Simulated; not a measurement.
**AlRh: equation of state with PBEsol**

Crystal: AlRh.

```xyz
2
Lattice="2.9773 0.0000 0.0000 0.0000 2.9773 0.0000 0.0000 0.0000 2.9773" Properties=species:S:1:pos:R:3 pbc="T T T"
Rh    1.4887    1.4887    1.4887
Al    0.0000    0.0000    0.0000
```

The cell comes from a database or a generator and needn't be the stable form of this composition.

* Program: an electronic-structure code
* Task: equation of state
* Functional: PBEsol
* Potentials or basis: PseudoDojo standard
* Cutoff: 1197 eV
* Density cutoff: 4789 eV
* k mesh: 9 × 9 × 9
* Occupations: fermi-dirac, width 0.05 eV
* Spin: no spin polarisation

```json
{"Equilibrium volume": "13.13 Å³/atom", "Bulk modulus": "213 GPa", "Pressure derivative of the bulk modulus": "4.5"}
```

Energy against volume, from the lowest point:
| volume (Å³/atom) | energy (meV/atom) |
| --- | --- |
| 12.404 | 29.19 |
| 12.668 | 11.18 |
| 12.932 | 1.76 |
| 13.196 | 0.00 |
| 13.460 | 5.11 |
| 13.724 | 16.36 |
| 13.988 | 33.12 |

All runs of the series together: 19 s on 2 threads of AMD EPYC 7R43 64-Core Processor (Zen 3), on a shared host.
